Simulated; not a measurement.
Runs of the program on SnSe2. It takes space group P-3m1 (No. 164, trigonal). The conventional cell has a = 3.811 Å, b = 3.811 Å, c = 6.136 Å, α = 90.00°, β = 90.00°, γ = 120.00°. Sn (site symmetry -3m) is surrounded by 6 Se at 2.68 Å. Around Se (site symmetry 3m) lie 3 Sn at 2.68 Å.

```csv
task,level,cell,k mesh,cutoff (eV),smearing,points for each segment of the path,atoms under strain,gap on the mesh (eV),pressure (GPa),relaxed volume (Å³/atom),largest force (eV/Å)
relaxation of cell and atoms,RPBE,relaxed,8 × 8 × 5,420,fermi-dirac 0.05 eV,-,-,0.84,0.0,35.91,-
band structure,exchange-only PBE,as given,8 × 8 × 5,420,fermi-dirac 0.05 eV,14,-,0.83,15.6,-,(b)
elastic constants,r2SCAN,as given,7 × 7 × 4,500,fixed,-,clamped,1.10,3.6,-,(a)
relaxation of cell and atoms,BLYP+D3(BJ),relaxed,8 × 8 × 5,420,fermi-dirac 0.05 eV,-,-,(c),0.0,25.34,-
relaxation of cell and atoms,LDA,relaxed,8 × 8 × 5,420,fermi-dirac 0.05 eV,-,-,-,0.0,24.57,-
```

Alike in all rows: potentials or basis built-in PAW; no spin polarisation.

Question: Estimate the missing entries.

Answer: (a) 0.52; (b) 1.53; (c) 0.16.

Caveats: the PAW data sets come from PBE, with cores solved anew for the run's functional, which leaves a small shift of forces and pressure; spin-orbit coupling is left out, which moves the levels of the heavy elements (some runs); odd divisions of the mesh miss points on the zone boundary, where band edges often lie, so the gap on the mesh can be too wide (some runs); the plane-wave basis is chosen anew once the cell has moved, so the energies of steps on either side of that aren't comparable (some runs); the volume moved by over 15 % (some runs); this functional lacks dispersion, which binds the layers, so the pressure and a relaxed spacing across them are unreliable, and here the layers came unbound (some runs); the volume moved by +40 % from the deposited cell, more than functionals usually miss (some runs).

A k mesh can miss the band edges, and the runs leave out spin-orbit coupling on Se, Sn.

Runs at the PBE level aren't shown here.

Run times: 5 timed runs behind this (inputs of 3 atoms) took 6 to 56 s of wall time each (median 19 s), on 2 threads of Arm Neoverse V1. Of these: LDA cell relaxation, 15 s; BLYP+D3(BJ) cell relaxation, 19 s; RPBE cell relaxation, 40 s; r2SCAN elastic-constant run, 56 s. Launch command: `dft run input.yaml --threads 2 --pin off --max-ram 5120MiB --backend cpu --events-out ev --progress --plain --runs-dir out`. Each time covers all that its run computed. The hosts were shared, so the times are rough. The program was a development build.
